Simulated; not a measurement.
Structure: Ca4As2O (I4/mmm) from a database structure, at its r2SCAN minimum. The symmetry is I4/mmm (No. 139, tetragonal); a = 4.534 Å, c = 15.391 Å in the conventional setting, 22.60 Å³ an atom. Around Ca lie 1 O at 2.64 Å and 5 As at 2.95–3.25 Å; around Ca lie 2 O at 2.27 Å and 4 As at 3.10 Å; around As lie 9 Ca at 2.95–3.25 Å; around O lie 6 Ca at 2.27–2.64 Å.

```cif
data_structure
_symmetry_space_group_name_H-M 'P 1'
_symmetry_Int_Tables_number 1
_cell_length_a 8.3367
_cell_length_b 8.3367
_cell_length_c 8.3367
_cell_angle_alpha 148.442
_cell_angle_beta 148.442
_cell_angle_gamma 45.234
_cell_volume 158.20
loop_
_atom_site_label
_atom_site_type_symbol
_atom_site_fract_x
_atom_site_fract_y
_atom_site_fract_z
_atom_site_occupancy
Ca1 Ca 0.67126 0.67126 0.00000 1
Ca2 Ca 0.32874 0.32874 0.00000 1
Ca3 Ca 0.00000 0.50000 0.50000 1
Ca4 Ca 0.50000 0.00000 0.50000 1
As1 As 0.86297 0.86297 0.00000 1
As2 As 0.13703 0.13703 0.00000 1
O1 O 0.50000 0.50000 0.00000 1
```

The questions ask for values computed with an electronic-structure code on this geometry. Calculated for a static, non-magnetic cell.

**Question.** What gap does PBE give, and where are the band edges?

**Answer.** With PBE the valence top lies at Γ and the conduction bottom at M, 1.19 eV higher; the smallest vertical gap, at M, is 1.41 eV.

**Question.** Estimate the gap with PBE+SOC on 8×8×8.

**Answer.** PBE+SOC gives an indirect gap of 1.12 eV, from Γ to M; the least direct gap is 1.33 eV at M. The gap differs by -0.07 eV from PBE's.

**Question.** How does the gap change from PBE to r2SCAN (8×8×8)?

**Answer.** The r2SCAN gap is indirect, 1.58 eV (Γ to M), below the direct gap of 1.82 eV at M. The gap differs by +0.39 eV from PBE's.

**Question.** Estimate the gap with HSE06 on 4×4×4.

**Answer.** HSE06 gives an indirect gap of 1.95 eV, from Γ to M; the least direct gap is 2.21 eV at M. The gap differs by +0.76 eV from PBE's.

**Question.** What do these levels agree on?

**Answer.** r2SCAN covers 52 % of the step from PBE to HSE06, while HSE06 needs about 7 times r2SCAN's rough cost (on a coarser mesh). For gaps to 0.1 eV, spin-orbit coupling (up to 0.08 eV here) is at the margin. All these functionals give a gap of the same kind, indirect.

Only the levels marked +SOC include spin-orbit coupling.

Time and hardware: 7 timed runs behind this (inputs of 7 atoms) needed 11 s to 2.7 min of wall time each (median 62 s), on 4 threads of Arm Neoverse V1. Among them: PBE band structure, 11 s; r2SCAN single point, 20 s; PBE relaxation, 27 s; r2SCAN relaxation, 62 s; HSE06 single point, 2.3 min. Launch command: `dft run input.yaml --threads 4 --pin off --max-ram 5529MiB --backend cpu --events-out ev --progress --plain --runs-dir out`. This isn't a like-for-like benchmark. The hosts were shared, so the times are rough. The program was a development build.
